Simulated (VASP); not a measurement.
A run of VASP 6.6.1 is set up as follows.

The input INCAR:

```
PREC = Accurate ; ENCUT = 520
EDIFF = 1E-6 ; ISMEAR = 0
SIGMA = 0.05 ; LREAL = False
LASPH = True ; NELM = 60
ALGO = Fast ; ISIF = 2
LWAVE = False ; LCHARG = False
LDIPOL = True ; IDIPOL = 3
DIPOL = 0.5 0.5 0.360 ; GGA = PE
IVDW = 12 ; NBANDS = 31
```

Contents of KPOINTS:

```
Automatic mesh
0
Gamma
  12 12 1
```

The input POSCAR:

```
NiO2
1.0
    2.8111758300      0.0000000000      0.0000000000
   -1.4055879150      2.4345370124      0.0000000000
    0.0000000000      0.0000000000     21.2823426059
O Ni
4 2
Direct
    0.9966340669      0.9932681338      0.2114428888
    0.6632972244      0.3265944488      0.3003039384
    0.8299638911      0.9932611154      0.4201215754
    0.4966270486      0.3265874304      0.5089826250
    0.3299656456      0.6599312913      0.2558734136
    0.1632954698      0.6599242729      0.4645521002
```

Potentials or basis: VASP PAW PBE potentials, release 64 (O, Ni).

Command:

```sh
$ cat potpaw_PBE.64/O/POTCAR potpaw_PBE.64/Ni/POTCAR > POTCAR
$ mpirun -np 1 vasp_std > vasp.out
```

(1) What does it give for the largest force?

(2) What does it give for the dispersion energy per atom?

(3) Estimate the band gap on the k mesh.

Results:

(1) 0.077 eV/Å.

(2) -0.130 eV.

(3) 1.02 eV, indirect (least direct gap 1.26 eV).

Timing: the PBE+D3(BJ) single point behind this (6 atoms in its input) took 9.5 min of wall time on one MPI rank of Intel Xeon Platinum 8488C (Sapphire Rapids). The host was shared with other jobs.
